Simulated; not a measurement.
Working through a calculation of the elastic constants of InP, space group P6_3mc

Program: the program's Python interface.

Interactive session:
```pycon
>>> import dft
>>> import numpy as np
>>> FUNCTIONAL = "pbesol"
>>> OCCUPATIONS = "methfessel_paxton"
>>> KGRID = (6, 6, 4)
>>> lattice = dft.Lattice.of(
...     (4.168111, 0.0, 0.0),
...     (-2.084055, 3.60969, 0.0),
...     (0.0, 0.0, 6.83999),
... )
>>> sites = [
...     ("In", (2 / 3, 1 / 3, 0.500196)),
...     ("In", (1 / 3, 2 / 3, 0.000196)),
...     ("P", (2 / 3, 1 / 3, 0.874805)),
...     ("P", (1 / 3, 2 / 3, 0.374805)),
... ]
>>> inp = dft.Crystal(lattice=lattice)
>>> for symbol, position in sites:
...     inp = inp.atom(symbol, position)
...
>>> inp.resolved().sites[-1]
Site(symbol='P', position=(0.3333333333333333, 0.6666666666666666, 0.374805), moment=None, axis=None, held=None, saved=None)
>>> calc = (
...     inp.calculation()
...     .functional(FUNCTIONAL)
...     .pseudopotentials("paw")
...     .basis(34 * dft.Ry)
...     .occupations(OCCUPATIONS)
...     .kpoints(*KGRID)
... )
>>> done = calc.elastic("relaxed-ion").run(threads=1, backend="cpu")

>>> elastic = done.elastic
>>> print(np.array2string(np.round(elastic.c_gpa, 1) + 0.0, suppress_small=True))
[[108.7  44.7  32.9   0.    0.    0. ]
 [ 44.7 108.7  32.9   0.    0.    0. ]
 [ 32.8  32.8 125.    0.    0.    0. ]
 [  0.    0.    0.   26.4   0.    0. ]
 [  0.    0.    0.    0.   26.4   0. ]
 [  0.    0.    0.    0.    0.   32. ]]
>>> print("Voigt stress of the unstrained cell (GPa, tension positive):", np.round(elastic.sigma0_gpa, 3) + 0.0)
Voigt stress of the unstrained cell (GPa, tension positive): [0.869 0.869 0.947 0.    0.    0.   ]
>>> print("smallest eigenvalue of C:", round(elastic.stability.min_eigenvalue_gpa, 1), "GPa; stable:", elastic.stability.stable)
smallest eigenvalue of C: 26.4 GPa; stable: True
>>> # averaged moduli need a positive definite tensor
>>> if elastic.stability.min_eigenvalue_gpa > 0:
...     m = elastic.moduli
...     print(f"K = {m.k_hill_gpa:.1f}, G = {m.g_hill_gpa:.1f}, E = {m.youngs_gpa:.1f} GPa, Poisson ratio {m.poisson:.3f}, K/G = {m.k_hill_gpa / m.g_hill_gpa:.2f}")
...
K = 62.6, G = 31.8, E = 81.6 GPa, Poisson ratio 0.283, K/G = 1.97
```

Notes:
- A positive definite tensor excludes instabilities under uniform strain alone; phonons elsewhere in the zone can still be imaginary.
- This cell is a computed structure, which may not be the phase found in nature.
- The constants belong to the cell that was strained; where it wasn't relaxed first it may be under stress.
- The whole script took 4.5 min on 1 thread of Intel(R) Xeon(R) 6975P-C (Granite Rapids), with other jobs on the host, peak memory 0.56 GiB.

(A comment or docstring line of the script was reworded after the run, the code is as it ran; lines on the test bed's own set-up are left out of the output.)
